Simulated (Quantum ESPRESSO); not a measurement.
# ZnO (zincite) (P6_3mc) in Quantum ESPRESSO: settings compared

Aim: see how the results for ZnO (zincite) move with the level of theory and the settings. Levels: PBEsol, WC, rev-vdW-DF2, PBE. Tasks: phonons.

Everything below comes from runs of Quantum ESPRESSO 7.5. Logs are shortened: lines on timing, memory, paths and dates and some standing lists are left out, and cuts for length are marked.

**1. The structure**

It takes space group P6_3mc (No. 186, hexagonal). Conventional cell: a = 3.249 Å, b = 3.249 Å, c = 5.206 Å, α = 90.00°, β = 90.00°, γ = 120.00°. Zn (site symmetry 3m) has 4 O at 1.97 to 1.98 Å as nearest neighbours. O (site symmetry 3m) has 4 Zn at 1.97 to 1.98 Å as nearest neighbours.

**2. Phonons, PBEsol**

pw.in reads:

```
&CONTROL
  calculation = 'scf'
  prefix = 'pwscf'
  outdir = './tmp'
  pseudo_dir = './pseudo'
  tprnfor = .true.
  tstress = .true.
  disk_io = 'low'
/
&SYSTEM
  ibrav = 0
  nat = 4
  ntyp = 2
  ecutwfc = 45
  ecutrho = 360
  nbnd = 36
  occupations = 'smearing'
  smearing = 'fd'
  degauss = 0.00367493
/
&ELECTRONS
  conv_thr = 8d-10
  electron_maxstep = 120
  mixing_beta = 0.5
/
ATOMIC_SPECIES
Zn    65.3800 zn_pbesol_v1.uspp.F.UPF
O     15.9990 o_pbesol_v1.2.uspp.F.UPF
CELL_PARAMETERS angstrom
   3.2493080000    0.0000000000    0.0000000000
  -1.6246540000    2.8139832727    0.0000000000
   0.0000000000    0.0000000000    5.2057090000
ATOMIC_POSITIONS crystal
Zn     0.6666666667    0.3333333333    0.0000000000
Zn     0.3333333333    0.6666666667    0.5000000000
O      0.3333333333    0.6666666667    0.8790100000
O      0.6666666667    0.3333333333    0.3790100000
K_POINTS automatic
8 8 4 0 0 1
```

relax.in reads:

```
&CONTROL
  calculation = 'vc-relax'
  prefix = 'pwscf'
  outdir = './tmp'
  pseudo_dir = './pseudo'
  tprnfor = .true.
  tstress = .true.
  disk_io = 'low'
  nstep = 40
  forc_conv_thr = 0.0001
  etot_conv_thr = 1d-06
/
&SYSTEM
  ibrav = 0
  nat = 4
  ntyp = 2
  ecutwfc = 45
  ecutrho = 360
  nbnd = 36
  occupations = 'smearing'
  smearing = 'fd'
  degauss = 0.00367493
/
&ELECTRONS
  conv_thr = 8d-10
  electron_maxstep = 120
  mixing_beta = 0.5
/
&IONS
  ion_dynamics = 'bfgs'
/
&CELL
  cell_dynamics = 'bfgs'
  press = 0
  press_conv_thr = 0.2
/
ATOMIC_SPECIES
Zn    65.3800 zn_pbesol_v1.uspp.F.UPF
O     15.9990 o_pbesol_v1.2.uspp.F.UPF
CELL_PARAMETERS angstrom
   3.2493080000    0.0000000000    0.0000000000
  -1.6246540000    2.8139832727    0.0000000000
   0.0000000000    0.0000000000    5.2057090000
ATOMIC_POSITIONS crystal
Zn     0.6666666667    0.3333333333    0.0000000000
Zn     0.3333333333    0.6666666667    0.5000000000
O      0.3333333333    0.6666666667    0.8790100000
O      0.6666666667    0.3333333333    0.3790100000
K_POINTS automatic
8 8 4 0 0 1
```

scf2.in reads:

```
&CONTROL
  calculation = 'scf'
  prefix = 'pwscf'
  outdir = './tmp'
  pseudo_dir = './pseudo'
  tprnfor = .true.
  tstress = .true.
  disk_io = 'low'
/
&SYSTEM
  ibrav = 0
  nat = 4
  ntyp = 2
  ecutwfc = 45
  ecutrho = 360
  nbnd = 36
  occupations = 'fixed'
/
&ELECTRONS
  conv_thr = 1d-13
  electron_maxstep = 120
  mixing_beta = 0.5
  startingpot = 'file'
  startingwfc = 'file'
/
ATOMIC_SPECIES
Zn    65.3800 zn_pbesol_v1.uspp.F.UPF
O     15.9990 o_pbesol_v1.2.uspp.F.UPF
CELL_PARAMETERS angstrom
   3.2307748781    0.0000000000    0.0000000000
  -1.6153874390    2.7979331183    0.0000000000
   0.0000000000    0.0000000000    5.2164306178
ATOMIC_POSITIONS crystal
Zn     0.6666666667    0.3333333333    0.0000709085
Zn     0.3333333333    0.6666666667    0.5000709085
O      0.3333333333    0.6666666667    0.8789390915
O      0.6666666667    0.3333333333    0.3789390915
K_POINTS automatic
8 8 4 0 0 1
```

ph.in reads:

```
phonons of ZnO
&INPUTPH
  prefix = 'pwscf'
  outdir = './tmp'
  tr2_ph = 1d-16
  fildyn = 'dyn'
  niter_ph = 60
  alpha_mix(1) = 0.7
  epsil = .true.
/
0.0000000000 0.0000000000 0.0000000000
```

dynmat.in reads:

```
&INPUT
  fildyn = 'dyn'
  asr = 'crystal'
  lperm = .true.
  filout = 'dynmat.disp'
  fileig = 'dynmat.eig'
/
```

dynmat_lo.in reads:

```
&INPUT
  fildyn = 'dyn'
  asr = 'crystal'
  filout = 'dynmat_lo.disp'
  fileig = 'dynmat_lo.eig'
  q(1) = 0
  q(2) = 0
  q(3) = 1
/
```

Potentials or basis: GBRV 1.5 PBEsol.

The run is started by

```bash
$ OMP_NUM_THREADS=1 pw.x -in pw.in > pw.out
$ OMP_NUM_THREADS=1 pw.x -in relax.in > relax.out
$ OMP_NUM_THREADS=1 pw.x -in scf2.in > scf2.out
$ OMP_NUM_THREADS=1 ph.x -in ph.in > ph.out
$ OMP_NUM_THREADS=1 dynmat.x -in dynmat.in > dynmat.out
$ OMP_NUM_THREADS=1 dynmat.x -in dynmat_lo.in > dynmat_lo.out
```

pw.out:

```text
This program is part of the open-source Quantum ESPRESSO suite
     for quantum simulation of materials; please cite
[... 9 lines left out ...]
     --------------------
     sticks:   dense  smooth     PW     G-vecs:    dense   smooth      PW
     Sum         931     463    151                37049    13093    2189

     Using Slab Decomposition

     bravais-lattice index     =            0
     lattice parameter (alat)  =       6.1403  a.u.
     unit-cell volume          =     321.2099 (a.u.)^3
     number of atoms/cell      =            4
     number of atomic types    =            2
     number of electrons       =        52.00
     number of Kohn-Sham states=           36
     kinetic-energy cutoff     =      45.0000  Ry
     charge density cutoff     =     360.0000  Ry
     scf convergence threshold =      8.0E-10
     mixing beta               =       0.5000
     number of iterations used =            8  plain     mixing
     Exchange-correlation= SLA  PW   PSX  PSC
                           (   1   4  10   8   0   0   0)

     celldm(1)=   6.140302  celldm(2)=   0.000000  celldm(3)=   0.000000
     celldm(4)=   0.000000  celldm(5)=   0.000000  celldm(6)=   0.000000

     crystal axes: (cart. coord. in units of alat)
               a(1) = (   1.000000   0.000000   0.000000 )
               a(2) = (  -0.500000   0.866025   0.000000 )
               a(3) = (   0.000000   0.000000   1.602098 )

     reciprocal axes: (cart. coord. in units 2 pi/alat)
               b(1) = (  1.000000  0.577350 -0.000000 )
               b(2) = (  0.000000  1.154701  0.000000 )
               b(3) = (  0.000000 -0.000000  0.624182 )

     PseudoPot. # 1 for Zn read from file:
     zn_pbesol_v1.uspp.F.UPF
     Pseudo is Ultrasoft, Zval = 20.0
     Generated by new atomic code, or converted to UPF format
     Using radial grid of  943 points,  6 beta functions with:
                l(1) =   0
                l(2) =   0
                l(3) =   1
                l(4) =   1
                l(5) =   2
                l(6) =   2
     Q(r) pseudized with  8 coefficients,  rinner =    1.100   1.100   1.100
                                                       1.100   1.100

     PseudoPot. # 2 for O  read from file:
     o_pbesol_v1.2.uspp.F.UPF
     Pseudo is Ultrasoft + core correction, Zval =  6.0
     Generated by new atomic code, or converted to UPF format
     Using radial grid of  737 points,  5 beta functions with:
                l(1) =   0
                l(2) =   0
                l(3) =   1
                l(4) =   1
                l(5) =   2
     Q(r) pseudized with  8 coefficients,  rinner =    0.900   0.900   0.900
                                                       0.900   0.900

     atomic species   valence    mass     pseudopotential
     Zn               20.00    65.38000     Zn( 1.00)
     O                 6.00    15.99900     O ( 1.00)

     12 Sym. Ops. (no inversion) found ( 6 have fractional translation)

   Cartesian axes

     site n.     atom                  positions (alat units)
         1        Zn     tau(   1) = (   0.5000000   0.2886751   0.0000000  )
         2        Zn     tau(   2) = (  -0.0000000   0.5773503   0.8010489  )
         3        O      tau(   3) = (  -0.0000000   0.5773503   1.4082599  )
         4        O      tau(   4) = (   0.5000000   0.2886751   0.6072111  )

     number of k points=    20  Fermi-Dirac smearing, width (Ry)=  0.0037
                       cart. coord. in units 2pi/alat
        k(    1) = (   0.0000000   0.0000000   0.0780227), wk =   0.0156250
        k(    2) = (   0.0000000   0.0000000   0.2340681), wk =   0.0156250
        k(    3) = (   0.0000000   0.1443376   0.0780227), wk =   0.0937500
        k(    4) = (   0.0000000   0.1443376   0.2340681), wk =   0.0937500
        k(    5) = (   0.0000000   0.2886751   0.0780227), wk =   0.0937500
        k(    6) = (   0.0000000   0.2886751   0.2340681), wk =   0.0937500
[... 12 lines left out ...]
        k(   19) = (   0.2500000   0.5773503   0.0780227), wk =   0.0937500
        k(   20) = (   0.2500000   0.5773503   0.2340681), wk =   0.0937500

     Dense  grid:    37049 G-vectors     FFT dimensions: (  40,  40,  60)

     Smooth grid:    13093 G-vectors     FFT dimensions: (  27,  27,  48)

     Check: negative core charge=   -0.000002

     Initial potential from superposition of free atoms

     starting charge      51.9997, renormalised to      52.0000
     Starting wfcs are   34 randomized atomic wfcs +    2 random wfcs

     Self-consistent Calculation

     iteration #  1     ecut=    45.00 Ry     beta= 0.50
     Davidson diagonalization with overlap
     ethr =  1.00E-02,  avg # of iterations =  4.2

     total energy              =    -986.78729499 Ry
     estimated scf accuracy    <       0.78748212 Ry
[... 43 lines left out ...]
     iteration #  8     ecut=    45.00 Ry     beta= 0.50
     Davidson diagonalization with overlap
     ethr =  4.70E-11,  avg # of iterations =  2.0

     End of self-consistent calculation

          k = 0.0000 0.0000 0.0780 (  1659 PWs)   bands (ev):

  -114.4368-114.4366 -68.7960 -68.7934 -68.7917 -68.7917 -68.7914 -68.7914
    -9.3088  -8.6044   2.8954   2.9347   2.9347   2.9388   3.1163   3.1163
     4.1243   4.1243   4.3255   4.3255   4.7810   7.8672   7.8672   8.1987
     8.6247   8.6247   9.8078  13.6577  16.9254  21.4165  21.4165  22.0748
    22.5758  22.5758  25.1910  26.8376
[... 51 lines left out ...]
  -114.4366-114.4365 -68.7951 -68.7945 -68.7929 -68.7928 -68.7920 -68.7918
    -8.6409  -8.4995   2.4930   2.5839   3.2744   3.3394   3.4075   3.4468
     4.2276   4.2587   4.3110   4.3849   5.1805   5.4672   6.7868   7.0473
     7.5607   7.5984  13.6120  14.5862  17.1458  17.3078  19.5087  20.6208
    22.0604  22.3612  23.6941  25.9462

          k = 0.0000-0.5774 0.0780 (  1630 PWs)   bands (ev):

  -114.4366-114.4365 -68.7950 -68.7941 -68.7935 -68.7931 -68.7923 -68.7917
    -8.6139  -8.3974   2.6598   2.8162   3.1975   3.5203   3.5592   3.7029
     4.1874   4.2890   4.3694   4.4500   4.8929   5.0657   5.9791   6.4174
     7.4153   7.7692  14.2462  15.2989  16.2933  17.1163  19.1475  21.0337
    21.7753  22.7328  23.9134  27.1921

          k = 0.0000-0.5774 0.2341 (  1622 PWs)   bands (ev):

  -114.4366-114.4365 -68.7950 -68.7947 -68.7931 -68.7929 -68.7920 -68.7918
    -8.5438  -8.4538   2.5137   2.5494   3.3183   3.4630   3.4870   3.5242
     4.3014   4.3291   4.3466   4.4329   4.8512   4.9360   6.8513   6.8821
     7.4016   7.5080  14.0411  14.6538  16.8146  17.1362  19.3084  20.5908
    22.0330  22.4296  23.6267  25.9911
[... 75 lines left out ...]
  -114.4366-114.4365 -68.7948 -68.7947 -68.7929 -68.7927 -68.7925 -68.7924
    -8.4712  -8.4330   2.8105   2.8708   3.1051   3.3022   3.6355   3.6475
     4.1472   4.1812   4.5444   4.5963   4.8959   5.0225   5.7478   6.4583
     7.1884   7.4316  15.6095  16.0174  16.7367  17.2852  17.6133  18.2583
    22.8190  23.6311  24.6936  25.6879

     the Fermi energy is     9.2419 ev

!    total energy              =    -987.07318155 Ry
     estimated scf accuracy    <          6.6E-10 Ry
     smearing contrib. (-TS)   =      -0.00000002 Ry
     internal energy E=F+TS    =    -987.07318153 Ry

     The total energy is F=E-TS. E is the sum of the following terms:
     one-electron contribution =    -805.60239606 Ry
     hartree contribution      =     424.01746622 Ry
     xc contribution           =     -98.06211697 Ry
     ewald contribution        =    -507.42613471 Ry

     convergence has been achieved in   8 iterations

     Forces acting on atoms (cartesian axes, Ry/au):

     atom    1 type  1   force =     0.00000000    0.00000000   -0.00248768
     atom    2 type  1   force =     0.00000000    0.00000000   -0.00248768
     atom    3 type  2   force =     0.00000000    0.00000000    0.00248768
     atom    4 type  2   force =    -0.00000000    0.00000000    0.00248768

     Total force =     0.004975     Total SCF correction =     0.000003

     Computing stress (Cartesian axis) and pressure

          total   stress  (Ry/bohr**3)                   (kbar)     P=      -13.21
  -0.00012748   0.00000000  -0.00000000          -18.75        0.00       -0.00
   0.00000000  -0.00012748  -0.00000000            0.00      -18.75       -0.00
  -0.00000000  -0.00000000  -0.00001440           -0.00       -0.00       -2.12

=------------------------------------------------------------------------------=
   JOB DONE.
=------------------------------------------------------------------------------=
```

Run time: 22 min. Hardware: 1 thread of Arm Neoverse V2, shared host; peak memory 0.18 GiB.

What came out:

* Free energy: -13429.8160 eV
* Relaxed volume: 11.79 Å³/atom
* Relaxed cell: a = 3.231 Å, b = 3.231 Å, c = 5.216 Å, α = 90.00°, β = 90.00°, γ = 120.00°
* Space group after relaxing (to 0.05 Å): P6_3mc (No. 186)
* Pressure after relaxing: 0.0 GPa
* Electronic dielectric tensor (diagonal): 5.42, 5.42, 4.74
* Born charges (mean of the diagonal): Zn +2.12; O -2.13 e
* Highest phonon frequency at Γ, LO-TO splitting left out: 535 cm⁻¹
* Static dielectric tensor (diagonal): 10.14, 10.14, 10.04

The path:
| step | energy change (eV) | largest force (eV/Å) | pressure (GPa) | volume (Å³) |
| --- | --- | --- | --- | --- |
| 1 | 0.0000 | 0.0640 | -1.32 | 47.60 |
| 2 | -0.0026 | 0.0222 | -0.38 | 47.28 |
| 3 | -0.0030 | 0.0062 | 0.05 | 47.13 |
| 4 | -0.0030 | 0.0082 | 0.03 | 47.14 |
| 5 | -0.0030 | 0.0094 | 0.00 | 47.15 |
| 6 | -0.0031 | 0.0088 | -0.03 | 47.16 |
| 7 | -0.0031 | 0.0056 | -0.03 | 47.16 |
| 8 | -0.0031 | 0.0021 | -0.02 | 47.16 |
| 9 | -0.0031 | 0.0001 | 0.00 | 47.15 |

Final structure:
```
CELL_PARAMETERS angstrom
3.23077 0.00000 0.00000
-1.61539 2.79793 0.00000
0.00000 0.00000 5.21643
ATOMIC_POSITIONS crystal
Zn 0.66667 0.33333 0.00007
Zn 0.33333 0.66667 0.50007
O 0.33333 0.66667 0.87894
O 0.66667 0.33333 0.37894
```

Phonon frequencies in cm⁻¹ (negative: imaginary):
| q point | frequencies |
| --- | --- |
| (0.000, 0.000, 0.000) | -4 7 7 88 88 253 374 393 393 425 425 535 |

Electronic dielectric tensor:
```
5.42 0.00 0.00
0.00 5.42 0.00
0.00 0.00 4.74
```

Born effective charge tensors (e):
atom 1, Zn
```
2.11 0.00 0.00
0.00 2.11 0.00
0.00 0.00 2.14
```
atom 2, Zn
```
2.11 0.00 0.00
0.00 2.11 0.00
0.00 0.00 2.14
```
atom 3, O
```
-2.13  0.00  0.00
 0.00 -2.13  0.00
 0.00  0.00 -2.13
```
atom 4, O
```
-2.13  0.00  0.00
 0.00 -2.13  0.00
 0.00  0.00 -2.13
```

Optical modes at Γ, degenerate ones joined, polar ones without the macroscopic field:
| cm⁻¹ | components | symmetry | active in | IR intensity, summed ((D/Å)²/amu) |
| --- | --- | --- | --- | --- |
| 88 | 2 | E2 | Raman | 0.00 |
| 253 | 1 | B1 | silent | 0.00 |
| 374 | 1 | A1 | IR and Raman | 16.37 |
| 393 | 2 | E1 | IR and Raman | 32.30 |
| 425 | 2 | E2 | Raman | 0.00 |
| 535 | 1 | B1 | silent | 0.00 |

Zone-centre frequencies without and with the macroscopic field along z (cm⁻¹):
|  | optical modes in rising order |
| --- | --- |
| without | 88 88 253 374 393 393 425 425 535 |
| with the field | 88 88 253 393 393 425 425 535 544 |

Static dielectric tensor, electrons and zone-centre modes:
```
10.14  0.00  0.00
 0.00 10.14  0.00
 0.00  0.00 10.04
```

Caveat: the shifted mesh misses Γ, where the gap is smaller or closed, so treating the crystal as an insulator may be wrong and the dielectric response too small.

(Continued in part 2 of 3.)
